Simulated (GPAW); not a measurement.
# GaSb (F-43m) in GPAW: notebook

Aim: see how the results for GaSb move with the level of theory and the settings. Levels: PBE, PBEsol+D3(BJ). Tasks: single point, relaxation of cell and atoms.

All numbers are computed with GPAW 26.7.0; they aren't measurements. Logs are shortened: lines on timing, memory, paths and dates and some standing lists are left out, and cuts for length are marked. The log counts tension as positive stress, the text compression.

**The experiment to reproduce.**

A printed reference work, data compilation reports, for a bulk crystal of GaSb at 4.2 K: band gap 0.811 eV (direct).

The results are compared with them further down.

### Step 1. The structure

The structure is cubic, space group F-43m (No. 216). Conventional cell: a = 6.118 Å, b = 6.118 Å, c = 6.118 Å, α = 90.00°, β = 90.00°, γ = 90.00°. Sb (site symmetry -43m) has 4 Ga at 2.65 Å as nearest neighbours. Around Ga (site symmetry -43m) lie 4 Sb at 2.65 Å.

### Step 2. Single point, PBE

File run.py:

```python
from ase import Atoms
from ase.dft.bandgap import bandgap
from ase.io import write
from ase.units import Bohr, GPa
from gpaw import GPAW, PW
from gpaw.elf import elf_from_dft_calculation

atoms = Atoms(['Sb', 'Ga'],
              cell=[[0.0, 3.059, 3.059],
                    [3.059, 0.0, 3.059],
                    [3.059, 3.059, 0.0]],
              scaled_positions=[[0.75, 0.75, 0.75],
                                [0.0, 0.0, 0.0]],
              pbc=True)

calc = GPAW(mode=PW(600),
            xc='PBE',
            kpts={'size': (8, 8, 8), 'gamma': True},
            occupations={'name': 'methfessel-paxton', 'order': 0, 'width': 0.05},
            nbands=18,
            convergence={'density': 1e-05, 'energy': 1e-05},
            maxiter=150,
            txt='gpaw.txt')
atoms.calc = calc
energy = atoms.get_potential_energy()
forces = atoms.get_forces()
stress = atoms.get_stress()
calc.write('gs.gpw')
write('result.traj', atoms)
print(f'Energy: {energy:.6f} eV')
print('Forces (eV/A):')
print(forces.round(4))
print('Stress (GPa):', (stress / GPa).round(3))
print('Fermi level:', round(calc.get_fermi_level(), 4), 'eV')
print(f'Gap: {bandgap(calc)[0]:.4f} eV, direct: {bandgap(calc, direct=True)[0]:.4f} eV')

# fields on the real-space grid
write('density.cube', atoms, data=calc.get_pseudo_density() * Bohr**3)
write('potential.cube', atoms, data=calc.get_electrostatic_potential())
write('elf.cube', atoms, data=elf_from_dft_calculation(calc).data)
```

Potentials or basis: GPAW PAW data sets (gpaw-data 1.2.1), pw.

Run with:

```console
$ OMP_NUM_THREADS=1 python run.py
```

gpaw.txt:

```text
__  _  _
 | _ |_)|_||  |
 |__||  | ||/\| - 26.7.0

Input parameters:
  mode=PW(ecut=600.0),
  convergence={'density': 1e-05, 'energy': 1e-05},
  kpts=MonkhorstPack(size=(8, 8, 8), gamma=True),
  maxiter=150,
  nbands=18,
  occupations=Occupations(name='methfessel-paxton', order=0, width=0.05),
  xc=XC(name='PBE')

Diagonalizing LCAO Hamiltonian
Converting LCAO to pw mode

                     Sb

       Ga

Atoms  # Å, Bohr magnetons
|   | symbol |        x |        y |        z |    initial magnetic moments |
|---|--------|----------|----------|----------|-----------------------------|
| 0 |     Sb | 4.588500 | 4.588500 | 4.588500 | ( 0.0000,  0.0000,  0.0000) |
| 1 |     Ga | 0.000000 | 0.000000 | 0.000000 | ( 0.0000,  0.0000,  0.0000) |

Unit cell  # Å
| periodic |        x |        y |        z |  lengths |    angles |
|----------|----------|----------|----------|----------|-----------|
|      yes | 0.000000 | 3.059000 | 3.059000 | 4.326079 | 60.000000 |
|      yes | 3.059000 | 0.000000 | 3.059000 | 4.326079 | 60.000000 |
|      yes | 3.059000 | 3.059000 | 0.000000 | 4.326079 | 60.000000 |

Number of symmetries: 24
Symmetry operations  # r_c * U_cc + t_c -> r_c
|    | kind |            matrix            |
|----|------|------------------------------|
|  0 |  E   |  1, 0, 0,  0, 1, 0,  0, 0, 1 |
|  1 |  σ   |  1, 0, 0,  0, 0, 1,  0, 1, 0 |
|  2 |  σ   |  1, 0,-1,  0, 1,-1,  0, 0,-1 |
|  3 |  C3  |  1, 0,-1,  0, 0,-1,  0, 1,-1 |
|  4 |  C3  |  1,-1, 0,  0,-1, 1,  0,-1, 0 |
|  5 |  σ   |  1,-1, 0,  0,-1, 0,  0,-1, 1 |
|  6 |  σ   |  0, 1, 0,  1, 0, 0,  0, 0, 1 |
|  7 |  C3  |  0, 1, 0,  0, 0, 1,  1, 0, 0 |
|  8 |  C2  |  0, 1,-1,  1, 0,-1,  0, 0,-1 |
|  9 |  S4  |  0, 1,-1,  0, 0,-1,  1, 0,-1 |
| 10 |  C3  |  0, 0, 1,  1, 0, 0,  0, 1, 0 |
| 11 |  σ   |  0, 0, 1,  0, 1, 0,  1, 0, 0 |
| 12 |  S4  |  0, 0,-1,  1, 0,-1,  0, 1,-1 |
| 13 |  C3  |  0, 0,-1,  0, 1,-1,  1, 0,-1 |
| 14 |  S4  |  0,-1, 1,  1,-1, 0,  0,-1, 0 |
| 15 |  C2  |  0,-1, 1,  0,-1, 0,  1,-1, 0 |
| 16 |  C3  |  0,-1, 0,  1,-1, 0,  0,-1, 1 |
| 17 |  S4  |  0,-1, 0,  0,-1, 1,  1,-1, 0 |
| 18 |  S4  | -1, 1, 0, -1, 0, 1, -1, 0, 0 |
| 19 |  C3  | -1, 1, 0, -1, 0, 0, -1, 0, 1 |
| 20 |  C3  | -1, 0, 1, -1, 1, 0, -1, 0, 0 |
| 21 |  S4  | -1, 0, 1, -1, 0, 0, -1, 1, 0 |
| 22 |  σ   | -1, 0, 0, -1, 1, 0, -1, 0, 1 |
| 23 |  C2  | -1, 0, 0, -1, 0, 1, -1, 1, 0 |

BZ-sampling:
  Number of BZ points: 512
  Number of IBZ points: 29

  Monkhorst-Pack size: [8, 8, 8]
  Monkhorst-Pack shift: [0.0625, 0.0625, 0.0625]

K-points  # in reciprocal-cell coordinates
|     |                                coordinates |     weight |
|-----|--------------------------------------------|------------|
|   0 | (  0.00000000,   0.00000000,   0.00000000) | 0.00195312 |
|   1 | (  0.12500000,   0.12500000,   0.00000000) | 0.01171875 |
|   2 | (  0.12500000,   0.12500000,   0.12500000) | 0.01562500 |
|   3 | (  0.25000000,   0.12500000,   0.12500000) | 0.02343750 |
|   4 | (  0.25000000,   0.25000000,   0.00000000) | 0.01171875 |
|   5 | (  0.25000000,   0.25000000,   0.12500000) | 0.04687500 |
|   6 | (  0.25000000,   0.25000000,   0.25000000) | 0.01562500 |
|   7 | (  0.37500000,   0.25000000,  -0.37500000) | 0.04687500 |
|   8 | (  0.37500000,   0.25000000,   0.12500000) | 0.04687500 |
|   9 | (  0.37500000,   0.25000000,   0.25000000) | 0.04687500 |
| ... |                                            |            |
|  28 | (  0.50000000,   0.50000000,   0.50000000) | 0.00781250 |

Plane wave coefficients: 1926
Cutoff: 600.0 eV

Spin-components: 1 (collinear spins)
Bands:           18
Projectors:      11
Spin-degeneracy: 2
Datatype:        complex128

Parallelization:
  kpt:    1
  domain: 1
  band:   1

Density:
  Valence electrons: 18.0
  Components: 1
  Grid points: [25 25 25]
  Charge: 0.0  # |e|

Potential:
  Grid points: [25 25 25]

species:
  Sb:
    name:    Antimony
    Z:       51.0
    valence: 15
    core:    36
    charge:  0.0  # [|e|]
    compensation charges:
      type: gauss
      rc: 0.36  # [Å]
      lmax: 2
    cutoffs:
      filter: 2.23  # [Å]
      core: 2.23  # [Å]
    projectors
    | kind |    occ | energy [eV] | rcut [Å] |
    |------|--------|-------------|----------|
    |   5s |  2.000 |     -12.815 |    1.154 |
    |   5p |  3.000 |      -4.830 |    1.233 |
    |   4d | 10.000 |     -33.514 |    1.196 |
    |    s |        |      14.396 |    1.154 |
    |    p |        |      22.381 |    1.233 |
    |    d |        |      -6.303 |    1.196 |

    Using partial waves for Sb as LCAO basis

  Ga:
    name:    Gallium
    Z:       31.0
    valence: 3
    core:    28
    charge:  0.0  # [|e|]
    compensation charges:
      type: gauss
      rc: 0.37  # [Å]
      lmax: 2
    cutoffs:
      filter: 2.06  # [Å]
      core: 4.17  # [Å]
    projectors
    | kind |    occ | energy [eV] | rcut [Å] |
    |------|--------|-------------|----------|
    |   4s |  2.000 |      -8.945 |    1.164 |
    |   4p |  1.000 |      -2.580 |    1.164 |
    |    s |        |      18.266 |    1.164 |
    |    p |        |      24.631 |    1.164 |
    |    d |        |       0.000 |    1.164 |

    Using partial waves for Ga as LCAO basis

Reference energy: -229166.229777  # eV

eigensolver:
  PPCG
  Converge bands: occupied
  niter=2

density mixing:
  MSR1-Mixer
  Pratt-step length: 0.05
  Maximum mixing coefficient: 0.75
  Old densities: 10
  SVD Regularization: 0.005
  Good broyden scale: 1.0
  Trust region scale: 1.0
  Backstep threshold: 4.0
  History deletion threshold: 6.0
  Fourier metric: weight=20.0, sigma=0.015

occupation numbers:
  Methfessel-Paxton:
    width: 0.0500  # eV
    order: 0

poisson solver:
  ecut: 4800.0  # eV

xc functional:
  name: PBE with 2 nearest neighbor stencil

convergence criteria:
- Maximum integral of absolute [dens]ity change: 1e-05 electrons / valence electron
- Maximum [total energy] change in last 3 cyles: 1e-05 eV / valence electron
- Maximum integral of absolute [eigenst]ate change: 4e-08 eV^2 / valence electron
maximum number of iterations: 150

SCF iterations
|iter     | |      energy | eigst |  dens |
|---------|-|-------------|-------|-------|
|iter:   1| |   -7.657317 | +0.20 |       |
|iter:   2| |   -7.660583 | -2.00 | -1.29 |
|iter:   3| |   -7.643910 | -2.47 | -1.31 |
|iter:   4| |   -7.645850 | -3.15 | -1.85 |
|iter:   5| |   -7.646212 | -4.24 | -2.59 |
|iter:   6| |   -7.646342 | -4.89 | -2.97 |
|iter:   7| |   -7.646343c| -6.67 | -4.14 |
|iter:   8| |   -7.646343c| -7.48c| -4.58 |
|iter:   9| |   -7.646343c| -8.33c| -5.42c|

Converged in 9 steps
Energy contributions relative to reference atoms: (reference = -229166.229777)

Energy contributions:
  Kinetic:          12.403658
  Coulomb:         -10.899265
  Zero:              0.192735
  External:          0.000000
  Xc:               -9.343431
  Entropy:          -0.000080
  Spinorbit:         0.000000
  ----------------------------
  Free energy:      -7.646383
  Extrapolated:     -7.646343

dipole moment: (-11.037103, -11.037103, -11.037103)  # |e|*Ang

Fermi level: 4.936
Eigenvalues  # (at kpt = [0.000, 0.000, 0.000])
| band index |      eig [eV] | occ [0-2] |
|------------|---------------|-----------|
|          0 |       -23.868 |     2.000 |
|          1 |       -23.868 |     2.000 |
|          2 |       -23.868 |     2.000 |
|          3 |       -23.852 |     2.000 |
|          4 |       -23.852 |     2.000 |
|          5 |        -6.562 |     2.000 |
|          6 |         4.879 |     1.891 |
|          7 |         4.879 |     1.891 |
|          8 |         4.879 |     1.891 |
|          9 |         4.971 |     0.327 |
|         10 |         7.698 |     0.000 |
|         11 |         7.698 |     0.000 |
|         12 |         7.698 |     0.000 |
|         13 |        10.732 |     0.000 |
|         14 |        13.607 |     0.000 |
|         15 |        13.607 |     0.000 |
|         16 |        14.424 |     0.000 |
|         17 |        14.424 |     0.000 |

Gap: 0.091 eV
Transition (v -> c):
  (s=0, k=0, n=8, [0.00, 0.00, 0.00]) -> (s=0, k=0, n=9, [0.00, 0.00, 0.00])
No difference between direct/indirect transitions

Forces  # eV/Ang
|        x |       y |        z |
|----------|---------|----------|
| -0.00000 | 0.00000 | -0.00000 |  # Sb   0
|  0.00000 | 0.00000 |  0.00000 |  # Ga   1

Stress tensor  # eV/Ang^3
|         x |         y |         z |
|-----------|-----------|-----------|
| -0.014497 | -0.000000 |  0.000000 |
| -0.000000 | -0.014497 | -0.000000 |
|  0.000000 | -0.000000 | -0.014497 |

# Writing to gs.gpw (mode='')
```

It took 16 s on 1 thread of Arm Neoverse V1, shared host; peak memory 0.17 GiB.

What came out:

* Free energy: -7.6464 eV
* Pressure: 2.3 GPa
* Band gap on the k mesh: 0.09 eV, direct

Levels at points of the mesh, in eV from the valence-band top:
| k point | band 7 | band 8 | band 9 | band 10 | band 11 | band 12 |
| --- | --- | --- | --- | --- | --- | --- |
| (0.00, 0.00, 0.00) | 0.00 | 0.00 | 0.00 | 0.09 | 2.82 | 2.82 |
| (0.50, 0.50, 0.00) | -6.76 | -2.56 | -2.56 | 0.94 | 1.28 | 8.75 |
| (0.50, 0.50, 0.50) | -6.33 | -1.15 | -1.15 | 0.44 | 3.79 | 3.79 |

Caveat: spin-orbit coupling is left out, which moves the levels of the heavy elements.

### Step 3. Relaxation of cell and atoms, PBEsol+D3(BJ)

File run.py:

```python
from ase import Atoms
from ase.calculators.mixing import SumCalculator
from ase.filters import FrechetCellFilter
from ase.io import write
from ase.optimize import FIRE
from dftd3.ase import DFTD3
from gpaw import GPAW, PW, setup_paths

setup_paths.insert(0, '.')

atoms = Atoms(['Sb', 'Ga'],
              cell=[[0.0, 3.059, 3.059],
                    [3.059, 0.0, 3.059],
                    [3.059, 3.059, 0.0]],
              scaled_positions=[[0.75, 0.75, 0.75],
                                [0.0, 0.0, 0.0]],
              pbc=True)

calc = GPAW(mode=PW(600),
            xc='PBEsol',
            kpts={'size': (8, 8, 8), 'gamma': True},
            occupations={'name': 'fermi-dirac', 'width': 0.05},
            nbands=18,
            convergence={'density': 1e-05, 'forces': 0.0001},
            maxiter=150,
            txt='gpaw.txt')
atoms.calc = SumCalculator([calc, DFTD3(method='pbesol', damping='d3bj')])
opt = FIRE(FrechetCellFilter(atoms), trajectory='relax.traj', logfile='-')
done = opt.run(fmax=0.05, steps=40)
calc.write('gs.gpw')
write('result.traj', atoms)
print('Converged:', done)
print('Cell:', atoms.cell.cellpar().round(4))
print('Volume:', round(atoms.get_volume(), 4))
print(atoms.get_scaled_positions().round(5))
```

Potentials or basis: PAW data sets generated in the run's folder for this functional, pw.

Run with:

```console
$ gpaw-setup -f PBEsol Ga Sb
$ OMP_NUM_THREADS=1 python run.py
```

Run time: 75 s. Hardware: 1 thread of Arm Neoverse V1, shared host; peak memory 0.24 GiB.

Results (log left out):

| Property | Result |
| --- | --- |
| Free energy | -9.1005 eV |
| Relaxed volume | 27.46 Å³/atom |
| Relaxed cell | a = 4.267 Å, b = 4.267 Å, c = 4.267 Å, α = 60.00°, β = 60.00°, γ = 60.00° |
| Space group after relaxing (to 0.05 Å) | F-43m (No. 216) |
| Energy gained by relaxing | 6.2 meV/atom |
| Ionic steps | 5 |
| Pressure after relaxing | 0.3 GPa |
| Band gap on the k mesh | 0.34 eV, direct |
| Dispersion energy per atom | -0.337 eV |

Step by step:
| step | energy change (eV) | largest force (eV/Å) | pressure (GPa) | volume (Å³) |
| --- | --- | --- | --- | --- |
| 1 | 0.0000 | 0.0000 | -1.91 | 57.25 |
| 2 | -0.0032 | 0.0000 | -1.66 | 56.96 |
| 3 | -0.0080 | 0.0000 | -1.19 | 56.42 |
| 4 | -0.0118 | 0.0000 | -0.52 | 55.71 |
| 5 | -0.0124 | 0.0000 | 0.28 | 54.93 |

Final structure:
```xyz
2
Lattice="0.0000 3.0171 3.0171 3.0171 0.0000 3.0171 3.0171 3.0171 0.0000" Properties=species:S:1:pos:R:3 pbc="T T T"
Sb    4.5257    4.5257    4.5257
Ga    0.0000    0.0000    0.0000
```

Levels at points of the mesh, in eV from the valence-band top:
```tsv
k point	band 7	band 8	band 9	band 10	band 11	band 12
(0.00, 0.00, 0.00)	0.00	0.00	0.00	0.34	2.79	2.79
(0.50, 0.50, 0.00)	-6.97	-2.71	-2.71	0.83	1.10	9.01
(0.50, 0.50, 0.50)	-6.56	-1.22	-1.22	0.48	3.76	3.76
```

Caveat: the real-space grid changes only in steps as the cell moves; spin-orbit coupling is left out, which moves the levels of the heavy elements.

### Step 4. Against experiment

Step 2. Against the measured gap of GaSb, 0.811 eV (direct; 4.2 K; a printed reference work, data compilation), the calculated 0.09 eV is off by -0.72 eV. Spin-orbit coupling on Ga, Sb is left out. The value is that of PBE on a finite k mesh, which can miss the band edges, without temperature or zero-point motion. Semilocal functionals fall short of measured gaps as a rule.
